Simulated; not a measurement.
NiS under changes of volume

One of the cells (13.562 Å³/atom); the others are scaled copies at fixed shape and fractional positions:

```
Ni S
1.0
     3.42500    0.00000    0.00000
    -1.71250    2.96614    0.00000
     0.00000    0.00000    5.34000
Ni S
2 2
Direct
  0.00000 0.00000 0.50000
  0.00000 0.00000 0.00000
  0.66667 0.33333 0.75000
  0.33333 0.66667 0.25000
```

| Quantity | Value |
| --- | --- |
| Program | unnamed code |
| Functional | PBEsol |
| Potentials or basis | all-electron LAPW, scalar-relativistic |
| Cutoff | 245 eV (chosen from the basis error) |
| Basis error allowed | 0.002 eV/atom |
| k mesh | 9 × 9 × 5 |
| Occupations | fermi-dirac, width 0.05 eV |
| Spin | collinear spin, ferromagnetic start |
| Starting moments | [1.0, 1.0, 0.0, 0.0] μB |

| volume (Å³/atom) | energy over the lowest point (meV/atom) | pressure (GPa) |
| --- | --- | --- |
| 12.749 | 0.00 | 0.1 |
| 13.020 | 2.66 | -3.1 |
| 13.291 | 10.39 | -5.9 |
| 13.562 | 22.63 | -8.4 |
| 13.834 | 38.85 | -10.7 |
| 14.105 | ? | ? |
| 14.376 | 81.50 | -14.3 |

Question: What does the run at 14.105 Å³/atom give?

Answer: Energy over the lowest point 58.62 meV/atom; pressure -12.6 GPa.

Worked out: A Birch-Murnaghan fit of order 3 (a polynomial in V^(-2/3)) to the other rows has its minimum at 12.75 Å³/atom with B0 = V·E''(V) = 158 GPa and B' = 4.6 at fixed shape and positions, which overstates the stiffness. It gives 58.61 meV/atom at 14.105 Å³/atom, against the run's 58.62, and -dE/dV = -12.6 GPa, against -12.6.

Energies are extrapolated to zero smearing.

Caveats: the starting moments weren't kept.

Timing: 7 timed runs behind this (PBEsol single point; inputs of 4 atoms) needed 11 to 12 s of wall time each (median 12 s), on 4 threads of Intel Xeon at 2.6 GHz (Ice Lake). Launch command: `dft run input.yaml --threads 4 --pin off --max-ram 12288MiB --backend cpu --events-out ev --progress --plain --runs-dir out`. The hosts were shared with other jobs. The program was a development build.
